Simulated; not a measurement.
# From the elastic tensor of SnAs to moduli and sound speeds

Computed with DFT PBEsol, scalar-relativistic, plane waves, PAW. Cutoff 420 eV, 12×12×12 k-points (Γ-centred), Fermi-Dirac smearing of 0.15 eV. No spin polarisation.

It takes space group Fm-3m (No. 225, cubic). The conventional cell has a = 5.715 Å, b = 5.715 Å, c = 5.715 Å, α = 90.00°, β = 90.00°, γ = 90.00°. Sn (site symmetry m-3m) has 6 As at 2.86 Å as nearest neighbours. As (site symmetry m-3m) is surrounded by 6 Sn at 2.86 Å.

In a metal, frequencies and elastic constants depend on the k mesh and the smearing, soft modes and shear constants most.

Relaxed-ion constants (GPa, on the Cartesian axes of the calculation):
C11 = 162.5, C12 = 27.3, C13 = 27.3, C22 = 162.5, C23 = 27.3, C33 = 162.5, C44 = 28.9, C55 = 28.9, C66 = 28.9 GPa; the others vanish.

Density 6.889 g/cm³; 2 atoms in 46.67 Å³.

The values that follow are for a polycrystal of randomly turned grains, by Hill's mean where one number stands.

With S = C⁻¹: B_V = (C11+C22+C33+2(C12+C13+C23))/9, G_V = (C11+C22+C33−C12−C13−C23+3(C44+C55+C66))/15, 1/B_R = S11+S22+S33+2(S12+S13+S23), 15/G_R = 4(S11+S22+S33−S12−S13−S23)+3(S44+S55+S66); Hill is their mean. Then v_l = √((B+4G/3)/ρ), v_t = √(G/ρ), v_m = [(2/v_t³+1/v_l³)/3]^(−1/3) and Θ = (ħ/k_B)·v_m·(6π²n/V)^(1/3) for n atoms in the volume V; E = 9BG/(3B+G), ν = (3B−2G)/(2(3B+G)) and A^U = 5G_V/G_R + B_V/B_R − 6.

* Bulk modulus, Voigt / Reuss / Hill: 72.3 / 72.3 / 72.3 GPa
* Shear modulus, Voigt / Reuss / Hill: 44.4 / 37.5 / 40.9 GPa
* Young's modulus: 103 GPa
* Poisson ratio: 0.262
* Pugh ratio B/G: 1.77 (over 1.75, the rule of thumb for ductile)
* Universal anisotropy index: 0.92
* Longitudinal and transverse sound speeds: 4292 and 2437 m/s
* Debye temperature from the mean sound speed: 282 K

Cost: 1 run of about 1.5 core-minutes, on Arm Neoverse V1 (shared hosts).